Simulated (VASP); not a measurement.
TePt:

```xyz
4
Lattice="1.9816 1.1441 6.6610 -1.9816 1.1441 6.6610 0.0000 -2.2881 6.6610" Properties=species:S:1:pos:R:3 pbc="T T T"
Te    0.0000    0.0000   11.9499
Te    0.0000    0.0000    8.0332
Pt    0.0000    0.0000   17.3920
Pt    0.0000    0.0000    2.5911
```

| Item | Value |
| --- | --- |
| Program | VASP 6.6.1 |
| Task | relaxation of cell and atoms |
| Functional | PBE |
| Potentials or basis | VASP PAW PBE potentials, release 64 (Te, Pt) |
| Cutoff | 520 eV |
| k mesh | 8 × 8 × 8 |
| Occupations | gaussian, width 0.1 eV |
| Spin | no spin polarisation |

At the start: pressure 4.7 GPa; volume 22.65 Å³/atom.

**Question.** Where does the relaxation end?

**Answer.** Over 9 steps the energy falls by 13.1 meV/atom and the volume is 23.78 Å³/atom (+5.0 %); space group R-3m (No. 166, to 0.05 Å).

The path:
```tsv
step	energy change (eV)	largest force (eV/Å)	pressure (GPa)	volume (Å³)
1	0.0000	0.3563	4.70	90.60
2	0.0884	0.7830	-6.29	99.61
3	-0.0467	0.1186	-0.01	93.78
4	-0.0467	0.1100	0.09	93.71
5	-0.0480	0.0952	0.10	93.88
6	-0.0509	0.0509	0.06	94.40
7	-0.0522	0.0341	0.05	95.43
8	-0.0524	0.0125	0.05	95.16
9	-0.0524	0.0097	0.03	95.13
```

Final structure:
```
Te Pt
1.0
     2.00780    1.15920    6.81212
    -2.00780    1.15920    6.81212
     0.00000   -2.31840    6.81212
Te Pt
2 2
Direct
  0.59645 0.59645 0.59645
  0.40355 0.40355 0.40355
  0.86947 0.86947 0.86947
  0.13053 0.13053 0.13053
```

The PBE cell relaxation behind this (4 atoms in its input) took 18 min on one MPI rank of Intel Xeon Platinum 8488C (Sapphire Rapids). Command: `mpirun -np 1 vasp_std > vasp.out`. The host was shared with other jobs.
